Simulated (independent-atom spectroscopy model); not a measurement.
**Photoelectron survey of YbMg₂Sb₂**

Material: YbMg₂Sb₂, density 5.471 g/cm³ (from a cell in the Crystallography Open Database). Simulated without chemical shifts from Dirac-Slater cross sections, dipole angular factors and TPP-2M paths; analyser transmission is flat. The TPP-2M gap parameter is set to 0, which shortens the paths if the solid is an insulator. At this photon energy non-dipole terms are ignored and TPP-2M is extrapolated. Listed are full shells bound by more than 14 eV, with kinetic energy above 150 eV and area above 1 % of the strongest (a doublet is listed only if both partners pass the cuts on binding and kinetic energy, and then whole if its stronger partner passes 1 %); Auger lines and the 2s levels of N, O and F are left out, and shallow levels are bands in real solids.

Conditions: photon energy 5414.7 eV, 54.7° between source and analyser.

| binding energy (eV) | assignment | relative intensity |
| --- | --- | --- |
| 24.1 | Yb 5p3/2 | 1.7 |
| 30.3 | Yb 5p1/2 | 1.0 |
| 32.1 | Sb 4d5/2 | 2.6 |
| 33.3 | Sb 4d3/2 | 1.9 |
| 52.0 | Yb 5s | 1.1 |
| 88.6 | Mg 2s | 1.4 |
| 95.6 | Sb 4p | 12.5 |
| 153.2 | Sb 4s | 5.4 |
| 182.4 | Yb 4d5/2 | 10.5 |
| 191.2 | Yb 4d3/2 | 7.7 |
| 339.7 | Yb 4p3/2 | 13.7 |
| 388.7 | Yb 4p1/2 | 7.5 |
| 480.5 | Yb 4s | 6.5 |
| 528.2 | Sb 3d5/2 | 17.0 |
| 537.5 | Sb 3d3/2 | 12.1 |
| 766.4 | Sb 3p3/2 | 39.7 |
| 812.7 | Sb 3p1/2 | 21.9 |
| 940.0 | Sb 3s | 22.1 |
| 1303.0 | Mg 1s | 19.9 |
| 1528.0 | Yb 3d5/2 | 47.2 |
| 1576.0 | Yb 3d3/2 | 34.3 |
| 1950.0 | Yb 3p3/2 | 45.7 |
| 2173.0 | Yb 3p1/2 | 23.0 |
| 2398.0 | Yb 3s | 16.3 |
| 4132.0 | Sb 2p3/2 | 100.0 |
| 4380.0 | Sb 2p1/2 | 47.3 |
| 4698.0 | Sb 2s | 23.2 |
